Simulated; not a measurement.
## Li2O with phosphorus replacing O: a ladder of calculations

Cell of run 1: a supercell of Li2O (antifluorite type, Fm-3m) built from a Materials Project structure (computed, not necessarily an observed phase), with all atoms left at the host's positions.

```cif
data_Li16PO7
_symmetry_space_group_name_H-M 'Fm-3m'
_symmetry_Int_Tables_number 225
_cell_length_a 9.3074
_cell_length_b 9.3074
_cell_length_c 9.3074
_cell_angle_alpha 90.000
_cell_angle_beta 90.000
_cell_angle_gamma 90.000
loop_
_atom_site_label
_atom_site_type_symbol
_atom_site_symmetry_multiplicity
_atom_site_Wyckoff_symbol
_atom_site_fract_x
_atom_site_fract_y
_atom_site_fract_z
Li1 Li 32 f 0.3750 0.3750 0.3750
Li4 Li 32 f 0.8750 0.6250 0.6250
P P 4 a 0.0000 0.0000 0.0000
O18 O 24 d 0.2500 0.2500 0.0000
O24 O 4 b 0.5000 0.5000 0.5000
```

One atom of each set is listed; the run and its k-mesh use a cell of 24 atoms with edges of 6.58, 6.58, 6.58 Å.

Relaxed positions (PBE, cell held):

Li1 (0.3768, 0.3768, 0.3768)
Li4 (0.8656, 0.6344, 0.6344)
P (0.0000, 0.0000, 0.0000)
O18 (0.2500, 0.2500, 0.0000)
O24 (0.5000, 0.5000, 0.5000)

All runs are DFT with the program (plane waves and PAW, scalar-relativistic unless spin–orbit coupling is named, Γ-centred meshes, Fermi–Dirac smearing where given) in this cell, at cell charge -1.

Run 1: PBE, atoms at the host's positions; 420 eV, 4×4×4 k-points, smearing 0.01 eV.
Run 2: PBE, atoms relaxed; 420 eV, 4×4×4 k-points, smearing 0.01 eV.
Run 3: r2SCAN, at the relaxed atoms; 500 eV, 4×4×4 k-points, smearing 0.01 eV.

**Question.** What does each run give, and what moves the gradients most?

**Answer.** 

| run | O18 V_zz (η) |
| --- | --- |
| 1 | -1.42 (0.11) |
| 2 | -3.44 (0.29) |
| 3 | -3.64 (0.27) |

V_zz in 10²¹ V/m²; 1 of the 5 sets of like atoms are followed. Against run 1, the gradient tensors on these sites move by at most 2.02 in run 2 (O18), 2.21 in run 3 (O18). Taken one at a time, the positions of the atoms (as given or relaxed) move the tensors on these sites by up to 2.02 (largest principal value of the change, on O18), the functional (r2SCAN with its higher cutoff) by 0.20 (O18). The defect's own atom has next to no gradient in any run.

The defect repeats with the cell of 24 atoms, so it feels its images: sites between two images don't show the values beside a lone defect, and zeros or small values of η there can come from the images' arrangement. A uniform background compensates the cell's charge. The relaxation keeps the site symmetry m-3m of the start, so the impurity can't leave its site; a start off the site could end lower. In run 1 the atoms aren't at the calculated equilibrium (largest force 2.3 eV/Å).

Time and hardware: 3 timed runs behind this (inputs of 24 atoms) needed 15 to 35 s of wall time each, on one thread of Intel Xeon Platinum 8488C (Sapphire Rapids). Launch command: `dft run input.yaml --threads 1 --pin off --max-ram 2560MiB --backend cpu --events-out ev --progress --plain --runs-dir out`. The machines were shared with other jobs. The program was a development build.
